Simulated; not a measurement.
A plane-wave DFT run (scalar-relativistic PAW potentials unless the input names others): input and command.

```yaml
crystal:
  lattice:
    - [2.4260361196, 0.0, 0.0]
    - [-1.2130180598, 2.1010089101, 0.0]
    - [0.0, 0.0, 7.4795640505]
  atoms:
    - { symbol: B, position: [0.3333333333, 0.6666666667, 0.25] }
    - { symbol: B, position: [0.6666666667, 0.3333333333, 0.75] }
    - { symbol: "N", position: [0.3333333333, 0.6666666667, 0.75] }
    - { symbol: "N", position: [0.6666666667, 0.3333333333, 0.25] }
basis:
  ecutwfc: 420
kpoints:
  mp_grid: { grid: [12, 12, 4] }
hamiltonian:
  xc: pbesol
  pseudopotentials: { kind: nc }
scf:
  occupations: { method: gaussian, width: 0.05 }
  max_iter: 100
output:
  forces: true
  eigenvalues: true
  stress: true
magnetization:
  spin_polarized: true
  spin_orbit: true
```

```bash
dft run input.yaml --threads 1 --pin off --max-ram 2560MiB --backend cpu --events-out ev --progress --plain --runs-dir out
```

Q: What will the program do with this input?

A: The program refuses it, because of spin-orbit coupling on scalar files and without noncollinear: true (magnetization: not typed → {"spin_polarized": true, "spin_orbit": true}; hamiltonian.pseudopotentials: not typed → {"kind": "nc"}). Without those keys it is accepted.

Abridged log:
```
Error: 2 input errors — fix all and re-run
  1. inconsistent input (magnetization.spin_orbit, magnetization.noncollinear): true requires noncollinear: true — spin–orbit coupling acts on 2-spinor wavefunctions; set both flags
  2. inconsistent input (magnetization.spin_orbit, hamiltonian.pseudopotentials.kind): true requires a fully-relativistic hamiltonian.pseudopotentials.kind (nc_fr or paw_fr), or kind: all_electron without datasets and paw, which then solves Dirac's equation on LAPW. paw_fr resolves this project's PAW files (source: dft) by j as it reads them
```